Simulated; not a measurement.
The system is EuNiGe3.

```xyz
5
Lattice="-2.1658 2.1658 4.9065 2.1658 -2.1658 4.9065 2.1658 2.1658 -4.9065" Properties=species:S:1:pos:R:3 pbc="T T T"
Eu    0.0000    0.0000    0.0160
Ge    0.0000    0.0000    5.7228
Ge    0.0000    2.1658    2.4275
Ge    2.1658    0.0000    2.4275
Ni    0.0000    0.0000    3.3947
```

The cell is a database's computed one.

Base run:

* Program: an electronic-structure code
* Functional: BLYP
* Potentials or basis: built-in PAW
* Cutoff: 420 eV
* Density cutoff: 1680 eV
* k mesh: 9 × 9 × 9
* Occupations: fermi-dirac, width 0.05 eV
* Spin: collinear spin, ferromagnetic start
* Starting moments: [7.0, 0.0, 0.0, 0.0, 1.0] μB

Its results: band gap on the k mesh none (metal or under the smearing width); pressure 7.6 GPa; net moment 6.76 μB per cell; site moments Eu +6.70; Ge -0.01; Ni -0.02 μB; largest force 0.146 eV/Å.

Problem. After a change of settings the same cell gave: band gap on the k mesh none (metal or under the smearing width); pressure -2.7 GPa; net moment 6.75 μB per cell; site moments Eu +6.67; Ge -0.01; Ni -0.02 μB; largest force 0.171 eV/Å. Which change was it?
A. functional from BLYP to PBEsol; hubbard terms from none to Eu f U = 6 eV, Ni d U = 4 eV; hubbard projectors from none to ortho-atomic (the default)
B. functional from BLYP to r2SCAN; cutoff from 420 eV to 500 eV; density cutoff from 1680 eV to 2000 eV
C. functional from BLYP to PBEsol
D. functional from BLYP to LDA

Solution. C.

PBEsol binds more tightly than BLYP, so the same cell stands under less pressure.

Caveats: spin-orbit coupling is left out, which moves the levels of the heavy elements; without U or exact exchange the f levels are misplaced, which can close gaps and shift moments and volumes; the PAW data sets come from PBE, with cores solved anew for the run's functional, which leaves a small shift of forces and pressure; the potentials were made for another functional, which shifts forces and pressure (some runs).

Not every run made on this cell is shown here.

Wall-clock times with 5 atoms in the input: LDA band structure, 91 s; PBEsol+U band structure, 97 s; BLYP band structure, 1.9 min; PBEsol band structure, 2.8 min; LDA+U band structure, 3.2 min; r2SCAN band structure, 3.4 min. They ran on 2 threads of various Arm Neoverse and Intel Xeon processors. Launch command of the longest: `dft run input.yaml --threads 2 --pin off --max-ram 5632MiB --backend cpu --events-out ev --progress --plain --runs-dir out`. The times give a sense of scale, and aren't a controlled comparison. The hosts were shared, and the program was a development build.
